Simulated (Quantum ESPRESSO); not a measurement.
**KCl: equation of state with PBEsol**

Crystal: KCl.

```
K Cl
1.0
     3.83920    0.00000    0.00000
     0.00000    3.83920    0.00000
     0.00000    0.00000    3.83920
K Cl
1 1
Direct
  0.00000 0.00000 0.00000
  0.50000 0.50000 0.50000
```

Measurements of this composition are mostly on another form, of space group No. 225.

```json
{
 "Program": "Quantum ESPRESSO 7.5",
 "Task": "equation of state",
 "Functional": "PBEsol",
 "Potentials or basis": "GBRV 1.5 PBEsol",
 "Cutoff": "612 eV",
 "Density cutoff": "4898 eV",
 "k mesh": "7 × 7 × 7",
 "Occupations": "fermi-dirac, width 0.05 eV",
 "Spin": "no spin polarisation",
 "Mixing beta": "0.5",
 "Most SCF iterations": "120",
 "SCF threshold": "4e-10 Ry"
}
```

```
Equilibrium volume : 26.10 Å³/atom (rough: see the caveat)
Bulk modulus       : 22 GPa (rough)
```

Energy against volume, from the lowest point:
```
volume (Å³/atom)  energy (meV/atom)
          26.596               0.00
          27.162               2.11
          27.728               5.53
          28.294              10.10
          28.860              15.74
          29.426              22.23
          29.991              29.53
```

All runs of the series together: 57 s on 2 threads of Arm Neoverse V2 (shared host).

Caveat: the minimum lies near or beyond the end of the volumes run.
